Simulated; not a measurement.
## HoBi: energy against volume and a worked fit

```
Bi Ho
1.0
     0.00000    3.11400    3.11400
     3.11400    0.00000    3.11400
     3.11400    3.11400    0.00000
Bi Ho
1 1
Direct
  0.50000 0.50000 0.50000
  0.00000 0.00000 0.00000
```

The cell was scaled at fixed shape and fractions and run with an electronic-structure code, all-electron LAPW, scalar-relativistic; LDA, k mesh 7 × 7 × 7 on the cell of 2 atoms, fermi-dirac occupations of 0.05 eV, collinear spin, ferromagnetic start, no spin-orbit coupling. Energies are those that the program minimises, any entropy of the smearing included. For a metal such a mesh isn't converged to the digits shown. The magnetic state is the one that the start led to, which needn't be the lowest. Plain semilocal runs treat an open f shell poorly.

```csv
V (Å³/atom),energy over the lowest row (meV/atom)
28.3847,11.598
28.9886,3.468
29.5925,0.000
30.1964,0.719
30.8004,?
31.4043,13.030
32.0082,23.877
```

Task: Fit the third-order Birch-Murnaghan form, give V0, B0 and B′, and predict the energy left open.

Result: With y = (V0/V)^(2/3), E = E0 + (9 V0 B0/16) [(y - 1)³ B′ + (y - 1)² (6 - 4y)]. Least squares through the rows shown give V0 = 29.7830 Å³/atom, E0 = -0.202 meV, B0 = 52.83 GPa (1 eV/Å³ = 160.218 GPa) and B′ = 4.40, with a largest miss of 0.005 meV. At V = 30.8004 the form with these constants gives 5.192 meV; the run gave 5.193 meV an atom.

The LDA equation of state behind this (2 atoms in its input) took 7.3 min (wall time) on 2 threads of Arm Neoverse V2. The host was shared, so the time is rough. The program was a development build.
